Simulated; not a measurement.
A 5-atom cell of BaZrSe₃ (P1) from a materials database, relaxed with r2SCAN in a plane-wave code. It is triclinic, P1 (No. 1); conventional cell a = 5.237 Å, b = 5.277 Å, c = 5.281 Å, α = 89.6°, β = 90.0°, γ = 90.0°, 29.19 Å³ an atom. Ba has 12 Se at 3.48–4.01 Å; Zr has 6 Se at 2.55–2.75 Å; Se has 2 Zr at 2.55–2.74 Å and 4 Ba at 3.59–3.85 Å; Se has 2 Zr at 2.62–2.64 Å and 4 Ba at 3.48–4.01 Å; Se has 2 Zr at 2.55–2.75 Å and 4 Ba at 3.61–3.83 Å.

The axes x, y and z are those of this cell:
```
CELL_PARAMETERS angstrom
5.23695 -0.00100 -0.00294
0.00255 5.27670 0.01424
0.00489 0.02446 5.28140
ATOMIC_POSITIONS crystal
Ba 0.98709 0.98552 0.98140
Zr 0.48600 0.48196 0.47919
Se 0.48953 0.99984 0.51314
Se 0.98789 0.51972 0.51820
Se 0.48948 0.51295 0.99808
```

Unstrained: With r2SCAN the valence top lies at R and the conduction bottom at Γ, 0.554 eV higher; the smallest vertical gap, at Γ, is 1.113 eV. The HSE06 gap is indirect, 0.857 eV (R to Γ), below the direct gap of 1.453 eV at Γ. Meshes: r2SCAN 6×6×6, HSE06 4×4×4. Strains are changes of length per length. After each strain the atoms were relaxed again with r2SCAN in this cell and within any symmetry left, so distortions that break it or need a larger cell weren't tested; points keep the names that they have in the unstrained zone. No spin polarisation and no zero-point or thermal motion.

Problem. Estimate what uniaxial -4.97 % along x, other directions held does to the gap.

Solution. r2SCAN: the gap goes from 0.554 to 0.396 eV (-0.158 eV). HSE06: the gap goes from 0.857 to 0.673 eV (-0.184 eV). The r2SCAN energy rises by 27.7 meV an atom.

Spin-orbit coupling is left out.

The meshes of the hybrids are coarse, so their gaps aren't converged to the digits shown.

Wall-clock times with 5 atoms in the input: r2SCAN single point (2 runs), 45 to 51 s each; HSE06 single point (2 runs), 3.8 to 4.1 min each. They ran on 4 threads of Arm Neoverse V2. Launch command: `dft run input.yaml --threads 4 --pin off --max-ram 4608MiB --backend cpu --events-out ev --progress --plain --runs-dir out`. This isn't a like-for-like benchmark. The hosts were shared, and the program was a development build.
